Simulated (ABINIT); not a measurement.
# GaN (F-43m) in ABINIT: notebook, part 2 of 2

ABINIT 10.8.3 (patched build). The steps go on from the part before.

## 4. Band structure, BP86

The input, run.abi:

```
ndtset 2

pp_dirpath "./"
pseudos "Ga.GGA_PBE-JTH.xml, N.GGA_PBE-JTH.xml"

acell 3.1869311219 3.1869311219 3.1869311219 Angstrom
rprim
     0.0000000000     0.7071067812     0.7071067812
     0.7071067812     0.0000000000     0.7071067812
     0.7071067812     0.7071067812     0.0000000000
ntypat 2
znucl 31 7
natom 2
typat 1 2
xred
     0.0000000000     0.0000000000     0.0000000000
     0.2500000000     0.2500000000     0.2500000000

ecut 680.284656 eV
pawecutdg 47.0

ixc -106132

occopt 3
tsmear 0.05 eV

nstep 100

iomode 3
prtwf 0
prteig 0
prtebands 0
prtden1 1
prtvha1 1
prtvclmb1 1
prtpot1 1

kptopt1 1
ngkpt1 10 10 10
nshiftk1 1
shiftk1 0.0 0.0 0.0
nband1 13
tolvrs1 1.0e-9

iscf2 -2
getden2 1
nband2 17
nbdbuf2 2
tolwfr2 1.0e-12
kptopt2 -9
ndivsm2 5
prteig2 1
kptbounds2
     0.0000000000     0.0000000000     0.0000000000
     0.5000000000     0.0000000000     0.5000000000
     0.5000000000     0.2500000000     0.7500000000
     0.3750000000     0.3750000000     0.7500000000
     0.0000000000     0.0000000000     0.0000000000
     0.5000000000     0.5000000000     0.5000000000
     0.6250000000     0.2500000000     0.6250000000
     0.5000000000     0.2500000000     0.7500000000
     0.5000000000     0.5000000000     0.5000000000
     0.3750000000     0.3750000000     0.7500000000
```

Potentials or basis: JTH PAW PBE v2.0.

Run with:

```bash
> abinit run.abi > log 2>&1
```

run.abo:

```text
.Version 10.8.3 of ABINIT
 DATASET    1 : space group F-4 3 m (#216); Bravais cF (face-center cubic)
================================================================================
 Values of the parameters that define the memory need for DATASET  1.
     intxc =       0    ionmov =       0      iscf =      17    lmnmax =      18
     lnmax =       6     mgfft =      30  mpssoang =       3    mqgrid =    3001
     natom =       2  nloc_mem =       2    nspden =       1   nspinor =       1
    nsppol =       1      nsym =      24    n1xccc =       1    ntypat =       2
    occopt =       3   xclevel =       2
       mpw =         938          nfft =       27000          nkpt =          47
 PAW method is used; the additional fine FFT grid is defined by:
   mgfftf=        40    nfftf =     64000
================================================================================
================================================================================

 DATASET    2 : space group F-4 3 m (#216); Bravais cF (face-center cubic)
================================================================================
 Values of the parameters that define the memory need for DATASET  2.
     intxc =       0    ionmov =       0      iscf =      -2    lmnmax =      18
     lnmax =       6     mgfft =      30  mpssoang =       3    mqgrid =    3001
     natom =       2  nloc_mem =       2    nspden =       1   nspinor =       1
    nsppol =       1      nsym =      24    n1xccc =       1    ntypat =       2
    occopt =       3   xclevel =       2
[... 989 lines left out ...]
 kpt#   4, nband= 17, wtk=  1.00000, kpt=  0.1071  0.0000  0.1071 (reduced coord)
  -0.37202   -0.28784   -0.28784   -0.28730   -0.27772   -0.27701    0.16340    0.19462
   0.19462    0.31657    0.55047    0.59858    0.59858    0.76638    0.91318    0.93046
   0.93046
 kpt#   5, nband= 17, wtk=  1.00000, kpt=  0.1429  0.0000  0.1429 (reduced coord)
[... 317 lines left out ...]
   0.14455    0.42386    0.48670    0.59011    0.64580    0.75838    0.92156    1.00202
   1.07068
 kpt#  85, nband= 17, wtk=  1.00000, kpt=  0.4028  0.4028  0.6944 (reduced coord)
  -0.34080   -0.28481   -0.28089   -0.27915   -0.27612   -0.21264   -0.01439    0.06169
   0.13819    0.41312    0.49382    0.59691    0.65897    0.73618    0.92954    1.03637
   1.07997
 kpt#  86, nband= 17, wtk=  1.00000, kpt=  0.3889  0.3889  0.7222 (reduced coord)
  -0.34029   -0.28470   -0.28011   -0.27941   -0.27607   -0.20989   -0.00946    0.05229
   0.13254    0.40219    0.49675    0.60650    0.67011    0.71819    0.94292    1.04976
   1.09960
 kpt#  87, nband= 17, wtk=  1.00000, kpt=  0.3750  0.3750  0.7500 (reduced coord)
  -0.34001   -0.28467   -0.27959   -0.27953   -0.27589   -0.20870   -0.00855    0.05196
   0.12793    0.39255    0.49523    0.61512    0.67857    0.70679    0.96167    1.05014
   1.11269

== END DATASET(S) ==============================================================
================================================================================

 -outvars: echo values of variables after computation  --------
            acell      6.0224270025E+00  6.0224270025E+00  6.0224270025E+00 Bohr
           etotal1    -8.9199277316E+01
            fcart1     2.3711217618E-29 -3.9518696030E-29 -7.9037392059E-30
                      -2.3711217618E-29  3.9518696030E-29  7.9037392059E-30
            rprim      0.0000000000E+00  7.0710678120E-01  7.0710678120E-01
                       7.0710678120E-01  0.0000000000E+00  7.0710678120E-01
                       7.0710678120E-01  7.0710678120E-01  0.0000000000E+00
           strten1    -1.8583915853E-04 -1.8583915853E-04 -1.8583915853E-04
                       0.0000000000E+00  0.0000000000E+00  0.0000000000E+00
           xangst      0.0000000000E+00  0.0000000000E+00  0.0000000000E+00
                       1.1267503038E+00  1.1267503038E+00  1.1267503038E+00
             xred      0.0000000000E+00  0.0000000000E+00  0.0000000000E+00
                       2.5000000000E-01  2.5000000000E-01  2.5000000000E-01
 Calculation completed.
```

What came out:

```yaml
Free_energy: -2427.2360 eV
Band_gap_on_the_k_mesh: 1.71 eV, direct
Valence_electrons_inside_the_program's_atomic_spheres: Ga 11.19; N 2.58
```

Levels at the corners of the path, in eV from the valence-band top:
| point | band 6 | band 7 | band 8 | band 9 | band 10 | band 11 | band 12 | band 13 |
| --- | --- | --- | --- | --- | --- | --- | --- | --- |
| Γ | -13.20 | 0.00 | 0.00 | 0.00 | 1.71 | 10.26 | 10.26 | 10.26 |
| X | -11.50 | -6.14 | -2.70 | -2.70 | 3.40 | 6.62 | 11.73 | 13.93 |
| W | -11.21 | -5.72 | -3.69 | -3.63 | 6.26 | 8.32 | 10.24 | 11.16 |
| K | -11.33 | -5.89 | -4.24 | -2.17 | 5.03 | 7.82 | 11.08 | 12.81 |
| Γ | -13.20 | 0.00 | 0.00 | 0.00 | 1.71 | 10.26 | 10.26 | 10.26 |
| L | -11.93 | -7.04 | -0.97 | -0.97 | 4.60 | 8.77 | 10.34 | 10.34 |
| U | -11.33 | -5.89 | -4.24 | -2.17 | 5.03 | 7.82 | 11.08 | 12.81 |
| W | -11.21 | -5.72 | -3.69 | -3.63 | 6.26 | 8.32 | 10.24 | 11.16 |
| L | -11.93 | -7.04 | -0.97 | -0.97 | 4.60 | 8.77 | 10.34 | 10.34 |
| K | -11.33 | -5.89 | -4.24 | -2.17 | 5.03 | 7.82 | 11.08 | 12.81 |

Caveat: the cutoff is too short for stress, so the log's stress isn't used; the PAW data sets were made with another functional, which shifts forces and pressure a little.

## 5. Equation of state, RPBE

The input, run.abi:

```
# Datasets: one volume each
ndtset 7
getwfk -1
scalecart1 3*0.9795861087
scalecart2 3*0.9864848297
scalecart3 3*0.9932883884
scalecart4 3*1.0000000000
scalecart5 3*1.0066227096
scalecart6 3*1.0131594038
scalecart7 3*1.0196128224

# Pseudopotentials
pp_dirpath "./"
pseudos "Ga.GGA_PBE-JTH.xml, N.GGA_PBE-JTH.xml"

# Structure
acell 3*1.0 Angstrom
rprim
     0.0000000000     2.2535006075     2.2535006075
     2.2535006075     0.0000000000     2.2535006075
     2.2535006075     2.2535006075     0.0000000000
ntypat 2
znucl 31 7
natom 2
typat 1 2
xred
     0.0000000000     0.0000000000     0.0000000000
     0.2500000000     0.2500000000     0.2500000000

# Plane-wave basis
ecut 25.0
pawecutdg 47.0

# k points
kptopt 1
ngkpt 10 10 10
nshiftk 1
shiftk 0.0 0.0 0.0

# Exchange and correlation
ixc 15

# Bands and occupations
nband 13
occopt 3
tsmear 0.00183747

# SCF cycle
nstep 100
tolvrs 1.0e-9

# Output
iomode 3
prtwf 1
prtden 0
prteig 0
prtebands 0
```

Run with:

```bash
> abinit run.abi > log 2>&1
```

Hardware: 1 thread of Intel Xeon Platinum 8488C (Sapphire Rapids), shared host.

The run converged. Its results:

| Property | Result |
| --- | --- |
| Equilibrium volume | 12.09 Å³/atom (rough: see the caveat) |
| Bulk modulus | 157 GPa (rough) |

Energy against volume, from the lowest point:
| volume (Å³/atom) | energy (meV/atom) |
| --- | --- |
| 10.757 | 90.09 |
| 10.986 | 59.34 |
| 11.215 | 35.83 |
| 11.444 | 18.73 |
| 11.673 | 7.51 |
| 11.902 | 1.41 |
| 12.131 | 0.00 |

Caveat: the cutoff is too short for stress, so the log's stress isn't used; pressures at fixed basis lie under the slope of the energies; the minimum lies near or beyond the end of the volumes run; the PAW data sets were made with another functional, which shifts forces and pressure a little.

## 6. The runs side by side

| task | level | potentials or basis | gap on the mesh (eV) |
| --- | --- | --- | --- |
| band structure | LDA-Teter | JTH PAW LDA v2.0 | 1.73 |
| band structure | rPW86PBE | JTH PAW PBE v2.0 | 1.74 |
| band structure | BP86 | JTH PAW PBE v2.0 | 1.71 |
| equation of state | RPBE | JTH PAW PBE v2.0 | - |

Alike in all rows: no spin polarisation; cell as given; k mesh 10 × 10 × 10; cutoff (eV) 680; smearing fermi-dirac 0.05 eV.

Caveats: the PAW data sets were made with another functional, which shifts forces and pressure a little (some runs); pressures at fixed basis lie under the slope of the energies (some runs); the minimum lies near or beyond the end of the volumes run (some runs).

Total energies depend on the potentials used, so only differences within one code and one set of settings carry meaning.

## 7. Comparison with measurements

Step 2. Against the measured gap of GaN, 3.299 eV (direct; 0 K; a printed reference work, textbook), the calculated 1.73 eV is off by -1.57 eV. Spin-orbit coupling on Ga is left out. The value is that of LDA-Teter, without temperature or zero-point motion. Semilocal functionals fall short of measured gaps as a rule. The cell is a database's relaxed one, not the measured one, which moves gaps too.

Step 3. A measured gap of GaN is 3.299 eV (direct; 0 K; a printed reference work, textbook); the calculated 1.74 eV misses it by -1.56 eV. Spin-orbit coupling on Ga is left out. The value is that of rPW86PBE, without temperature or zero-point motion. The cell is a database's relaxed one, not the measured one, which moves gaps too.

Step 4. Measured gap of GaN: 3.299 eV (direct; 0 K; a printed reference work, textbook). This calculation gives 1.71 eV (-1.59 eV). Spin-orbit coupling on Ga is left out. The value is that of BP86, without temperature or zero-point motion. The cell is a database's relaxed one, not the measured one, which moves gaps too.
